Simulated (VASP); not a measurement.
A run of VASP 6.6.1:

File INCAR:

```
  PREC = Accurate
  ENCUT = 520
  EDIFF = 1E-7
  ISMEAR = 0
  SIGMA = 0.1
  LREAL = F
  LASPH = T
  NELM = 80
  ALGO = Normal
  ISIF = 2
  LWAVE = F
  LCHARG = T
  GGA = PE
  LELF = T
  LVHAR = T
  NBANDS = 18
```

The input KPOINTS:

```
regular mesh
0
Gamma
  12 12 12
```

The input POSCAR:

```
LaHg
1.0
    3.8640000000      0.0000000000      0.0000000000
    0.0000000000      3.8640000000      0.0000000000
    0.0000000000      0.0000000000      3.8640000000
La Hg
1 1
Direct
    0.5000000000      0.5000000000      0.5000000000
    0.0000000000      0.0000000000      0.0000000000
```

Potentials or basis: VASP PAW PBE potentials, release 64 (La, Hg).

Run with:

```bash
$ cat potpaw_PBE.64/La/POTCAR potpaw_PBE.64/Hg/POTCAR > POTCAR
$ mpirun -np 1 vasp_std > vasp.out
```

Hardware: 1 thread of Intel(R) Xeon(R) Platinum 8488C (Sapphire Rapids) (shared host).

Problem. How long does it take, and how much memory?

Solution. Run time: 64 s on 1 thread of Intel(R) Xeon(R) Platinum 8488C (Sapphire Rapids), with other jobs on the host, peak memory 0.25 GiB. Counts: scf iterations 15, k points 84.
